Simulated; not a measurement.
**Zr₃N₄, one structure, two calculations**

Cell: an entry of the Crystallography Open Database (COD) whose atoms were relaxed with PBE, the cell held.

Space group I-43d (No. 220); a = 6.7400 Å.

| site | Wyckoff | site symmetry | x | y | z |
| --- | --- | --- | --- | --- | --- |
| Zr | 12a | -4.. | 0.3750 | 0.0000 | 0.2500 |
| N | 16c | .3. | 0.0687 | 0.0687 | 0.0687 |

One atom of each set is listed; the run and its k-mesh use a cell of 14 atoms with edges of 5.84, 5.84, 5.84 Å.

First run. The numbers come from a DFT calculation (PBE, plane waves and PAW, scalar-relativistic, 420 eV cutoff, Γ-centred 6×6×6 k-points, Fermi–Dirac smearing 0.02 eV).

| site | V_zz (10²¹ V/m²) | η |
| --- | --- | --- |
| Zr | 9.98 | 0.00 |
| N | 0.57 | 0.00 |

Second run. The same atoms and settings, except that the gradients are read without the response of the frozen cores to their surroundings (frozen_core: stored), which the first run includes.

Q: Given the first result, estimate the second.

A: 

```csv
site,V_zz,η,change of V_zz
Zr,9.92,0.00,-0.06
N,0.59,0.00,+0.02
```

The largest change of V_zz is on Zr, from 9.98 to 9.92. In per cent, |V_zz| changes by -1 on Zr, +3 on N (all sites that start above 0.5).

Without spin–orbit coupling (the program notes it for Zr) the gradients can shift by some per cent, and by up to a factor of two, as the program warns. With a gap of 0.7 eV on this mesh, small gradients can still move by 0.1 × 10²¹ V/m² or more as the k-mesh gets denser.

Of two timed runs behind this (inputs of 14 atoms), the shorter took 9.4 s of wall time and the longer 23 s, on one thread of Intel Xeon 6975P-C (Granite Rapids). Launch command: `dft run input.yaml --threads 1 --pin off --max-ram 2560MiB --backend cpu --events-out ev --progress --plain --runs-dir out`. The hosts were shared, and the program was a development build.
